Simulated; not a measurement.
A (010) slab of TiAl₂ (Cmmm (No. 65)), 5 planes, outer planes TiAl (top) and TiAl (bottom), with 10 atoms (Ti4Al6) in a surface cell of A = 15.495 Å², as cut from the bulk:

```yaml
crystal:
  lattice:
    - [3.90067, 0.00000, 0.00000]
    - [0.00000, 3.97242, 0.00000]
    - [0.00000, 0.00000, 23.28685]
  atoms:
    - { symbol: Ti, position: [0.50000, 0.00000, 0.32207] }
    - { symbol: Al, position: [0.00000, 0.50000, 0.33071] }
    - { symbol: Al, position: [0.50000, 0.50000, 0.41051] }
    - { symbol: Ti, position: [0.00000, 0.00000, 0.41915] }
    - { symbol: Al, position: [0.50000, 0.00000, 0.50000] }
    - { symbol: Al, position: [0.00000, 0.50000, 0.50000] }
    - { symbol: Ti, position: [0.00000, 0.00000, 0.58085] }
    - { symbol: Al, position: [0.50000, 0.50000, 0.58949] }
    - { symbol: Al, position: [0.00000, 0.50000, 0.66929] }
    - { symbol: Ti, position: [0.50000, 0.00000, 0.67793] }
```

Computed with DFT PBEsol, scalar-relativistic, plane waves, PAW. Settings: cutoff 420 eV, Γ-centred mesh 9×9×1 on the computed 10-atom cell, Gaussian smearing of 0.10 eV; no spin polarisation.

The relaxed slab holds 3 formula units of TiAl$_{2}$ and 1 further Ti. Against those formula units in the bulk and the further Ti in its standard state it lies 3.222 eV higher. The formation energy of TiAl$_{2}$ from the standard states is -1.301 eV a formula unit (uncorrected, no zero-point or thermal terms).

(1) Over what range can the chemical potential of Ti vary, and what is the surface energy at both ends?

(2) How does its energy depend on growth conditions?

## Answers

(1) In contact with the bulk, μ(Ti) + 2μ(Al) is fixed. With Δμ counted from the standard states, Δμ(Ti) ≤ 0 keeps elemental Ti from forming, and Δμ(Al) ≤ 0 requires Δμ(Ti) ≥ ΔH = -1.301 eV. Other compounds of Ti and Al can narrow this range. Then γ, the mean of both faces, = [3.222 eV − 1.00·Δμ(Ti)]/(2A). At the Ti-rich end (Δμ = 0): 3.222/(2 × 15.495) × 16.02 = 1.67 J/m². At the Ti-poor end: (3.222 + 1.301)/(2 × 15.495) × 16.02 = 2.34 J/m².

(2) It carries an excess of Ti, so its energy falls by 0.52 J/m² for each eV that μ(Ti) rises: Ti-rich conditions lower it; whether it appears depends on the other terminations.

Timing: 6 of the runs behind this needed 0.42 s to 3.7 min of wall time each (median 33 s), on 1 to 4 threads of various AMD EPYC and Intel Xeon processors (where recorded). For example: PBEsol single point (2 runs, 6 to 10 atoms), 13 to 53 s each on one thread; PBEsol cell relaxation (6 atoms), 2.7 min on one thread; PBEsol relaxation (10 atoms), 3.7 min on one thread. Launch command of the longest: `dft run input.yaml --threads 1 --pin off --max-ram 2560MiB --backend cpu --events-out ev --progress --plain --runs-dir out`. The times give a sense of scale, and aren't a controlled comparison. Some hosts were shared with other jobs. The program was a development build.
